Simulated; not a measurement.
MgS, 4 atoms in the cell. The structure is hexagonal, space group P6_3mc (No. 186). The conventional cell has a = 4.035 Å, b = 4.035 Å, c = 6.432 Å, α = 90.00°, β = 90.00°, γ = 120.00°. S (site symmetry 3m) has 4 Mg at 2.45 to 2.47 Å as nearest neighbours. Around Mg (site symmetry 3m) lie 4 S at 2.45 to 2.47 Å. The cell comes from a database or a generator and needn't be the stable form of this composition.

| Quantity | Value |
| --- | --- |
| Program | unnamed code |
| Task | band structure |
| Functional | r2SCAN |
| Potentials or basis | all-electron LAPW, scalar-relativistic |
| Cutoff | 191 eV (chosen from the basis error) |
| Basis error allowed | 0.002 eV/atom |
| k mesh | 8 × 8 × 4 |
| Occupations | fermi-dirac, width 0.05 eV |
| Spin | no spin polarisation |

Potentials or basis: all-electron LAPW, scalar-relativistic.

Run with:

```console
$ dft run input.yaml --threads 2 --pin off --max-ram 6144MiB --backend cpu --events-out ev --progress --plain --runs-dir out
```

Hardware: 2 threads of Intel(R) Xeon(R) Processor @ 2.70GHz, with other jobs on the host.

How long does it take, and how much memory?

It took 14 s on 2 threads of Intel(R) Xeon(R) Processor @ 2.70GHz, with other jobs on the host, peak memory 0.39 GiB. Counts: scf iterations 8, plane waves 549, k points 30, bands 29.
